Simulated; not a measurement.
# TaRu: equation of state with LDA

Crystal: TaRu.

```
Ta Ru
1.0
     3.18700    0.00000    0.00000
     0.00000    3.18700    0.00000
     0.00000    0.00000    3.18700
Ta Ru
1 1
Direct
  0.50000 0.50000 0.50000
  0.00000 0.00000 0.00000
```

```yaml
Program: an electronic-structure code
Task: equation of state
Functional: LDA
Potentials_or_basis: all-electron LAPW, scalar-relativistic
Basis_error_allowed: 0.001 eV/atom
k_mesh: 8 × 8 × 8
Occupations: methfessel-paxton, width 0.1 eV
Spin: no spin polarisation
```

| Quantity | Value |
| --- | --- |
| Equilibrium volume | 15.19 Å³/atom (rough: see the caveat) |
| Bulk modulus | 285 GPa (rough) |

Energy against volume, from the lowest point:
```
volume (Å³/atom)  energy (meV/atom)
          15.214               0.00
          15.538               6.83
          15.861              24.52
          16.185              51.90
          16.509              87.94
          16.833             131.68
          17.156             182.29
```

All runs of the series together: 2.1 min on 1 thread of Intel(R) Xeon(R) Processor @ 2.70GHz, on a shared host.

Caveat: the minimum lies near or beyond the end of the volumes run. Spin-orbit coupling is left out, which matters for the levels of Ta.
